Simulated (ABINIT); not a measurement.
The system is ZrTiN2.

```
CELL_PARAMETERS angstrom
1.57391 0.90870 5.11815
-1.57391 0.90870 5.11815
0.00000 -1.81740 5.11815
ATOMIC_POSITIONS crystal
Zr 0.50000 0.50000 0.50000
Ti 0.00000 0.00000 0.00000
N 0.25633 0.25633 0.25633
N 0.74367 0.74367 0.74367
```

The cell comes from a database or a generator and needn't be the stable form of this composition.

* Program: ABINIT 10.8.3 (patched build)
* Task: relaxation of cell and atoms
* Functional: LDA
* Potentials or basis: JTH PAW LDA v2.0
* Cutoff: 707 eV
* k mesh: 8 × 8 × 8
* Occupations: fermi-dirac, width 0.05 eV
* Spin: no spin polarisation

At the start: pressure -15.6 GPa; volume 10.98 Å³/atom.

Task: Where does the relaxation end?

Result: Over 6 steps the energy falls by 32.8 meV/atom and the volume is 10.35 Å³/atom (-5.7 %); space group R-3m (No. 166, to 0.05 Å).

Step by step:
| step | energy change (eV) | largest force (eV/Å) | pressure (GPa) | volume (Å³) |
| --- | --- | --- | --- | --- |
| 1 | 0.0000 | 0.2565 | -15.55 | 43.92 |
| 2 | -0.1257 | 0.1066 | -3.31 | 41.86 |
| 3 | -0.1309 | 0.0549 | 0.31 | 41.35 |
| 4 | -0.1310 | 0.0509 | 0.06 | 41.38 |
| 5 | -0.1312 | 0.0307 | -0.18 | 41.42 |
| 6 | -0.1313 | 0.0136 | -0.12 | 41.42 |

Final structure:
```
Zr Ti N
1.0
     1.54597    0.89257    5.00269
    -1.54597    0.89257    5.00269
     0.00000   -1.78514    5.00269
Zr Ti N
1 1 2
Cartesian
  0.0000 0.0000 7.5040
  0.0000 0.0000 0.0000
  0.0000 0.0000 3.8396
  0.0000 0.0000 11.1685
```

Run time: the LDA cell relaxation behind this (4 atoms in its input) needed 6 min of wall time on 4 MPI ranks of Arm Neoverse V2. Command: `mpirun --bind-to none -np 4 abinit run.abi > log 2>&1`. The host was shared, so the time is rough.
